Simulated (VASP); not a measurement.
A calculation with VASP 6.6.1 of MnPd (native input, structure from a POSCAR):

Contents of INCAR:

```
PREC = Accurate
ENCUT = 550
EDIFF = 1E-7
ISMEAR = 0
SIGMA = 0.1
LREAL = False
LASPH = True
NELM = 100
ALGO = Normal
ISIF = 2
LWAVE = False
LCHARG = False
ISPIN = 2
MAGMOM = 0 4
LORBIT = 11
LMAXMIX = 4
GGA = PE
```

The input KPOINTS:

```
regular mesh
0
Gamma
  9 9 9
```

The input POSCAR:

```
MnPd
1.0
    3.1101250800      0.0000000000      0.0000000000
    0.0000000000      3.1101250800      0.0000000000
    0.0000000000      0.0000000000      3.1101250800
Pd Mn
1 1
Cartesian
    1.5550625400      1.5550625400      1.5550625400
    0.0000000000      0.0000000000      0.0000000000
```

Potentials or basis: VASP PAW PBE potentials, release 64 (Pd_GW, Mn_GW).

Launch:

```sh
$ cat potpaw_PBE.64/Pd_GW/POTCAR potpaw_PBE.64/Mn_GW/POTCAR > POTCAR
$ mpirun -np 1 vasp_std > vasp.out
```

The cell comes from a database or a generator and needn't be the stable form of this composition.

**Question.** Write the same calculation in another form: ASE script, structure from a POSCAR.

**Answer.** As run:

run.py

```python
from ase.calculators.vasp import Vasp
from ase.dft.bandgap import bandgap
from ase.io import read

atoms = read('POSCAR')
atoms.set_initial_magnetic_moments([0.0, 4.0])
calc = Vasp(
    directory='calc',
    xc='pbe',
    pp='PBE',
    setups={'base': 'minimal', 'Pd': '_GW', 'Mn': '_GW'},
    prec='Accurate',
    encut=550,
    ediff=1e-06,
    ismear=0,
    sigma=0.1,
    lreal=False,
    lasph=True,
    nelm=100,
    algo='Fast',
    isif=2,
    lwave=False,
    lcharg=False,
    ispin=2,
    lorbit=11,
    lmaxmix=4,
    kpts=[9, 9, 9],
    gamma=True,
    nbands=20,
)
atoms.calc = calc

print('energy (eV):', atoms.get_potential_energy())
print('free energy (eV):', atoms.get_potential_energy(force_consistent=True))
print('forces (eV/A):')
print(atoms.get_forces())
print('stress (eV/A^3, Voigt):', atoms.get_stress())
print('Fermi level (eV):', calc.get_fermi_level())
print('moment (muB):', atoms.get_magnetic_moment())
print('site moments (muB):', atoms.get_magnetic_moments())
gap, top, bottom = bandgap(calc)
print('band gap (eV):', gap, 'from (spin, k, band)', top, 'to', bottom)
```

File POSCAR:

```
MnPd
1.0
    3.1101250800      0.0000000000      0.0000000000
    0.0000000000      3.1101250800      0.0000000000
    0.0000000000      0.0000000000      3.1101250800
Pd Mn
1 1
Direct
    0.5000000000      0.5000000000      0.5000000000
    0.0000000000      0.0000000000      0.0000000000
```

Potentials or basis: VASP PAW PBE potentials, release 64 (Pd_GW, Mn_GW).

Run with:

```sh
$ python run.py
```

Both were run:

|  | native input, structure from a POSCAR | ASE script, structure from a POSCAR |
| --- | --- | --- |
| Pressure | 0.4 GPa | 0.4 GPa |
| Band gap on the k mesh | none (metal or under the smearing width) | none (metal or under the smearing width) |
| Net moment | 4.36 μB per cell | 4.36 μB per cell |
| Site moments | Pd +0.30; Mn +3.91 μB | Pd +0.30; Mn +3.91 μB |
| Valence electrons inside the program's atomic spheres | Pd 9.51; Mn 5.78 | Pd 9.51; Mn 5.78 |

Keys that steer only the numerical path or the files written may differ.

Time and hardware: of two timed runs behind this (PBE single point; inputs of 2 atoms), the shorter needed 29 s of wall time and the longer 36 s, on one MPI rank of Intel Xeon Platinum 8488C (Sapphire Rapids). The hosts were shared, so the times are rough.
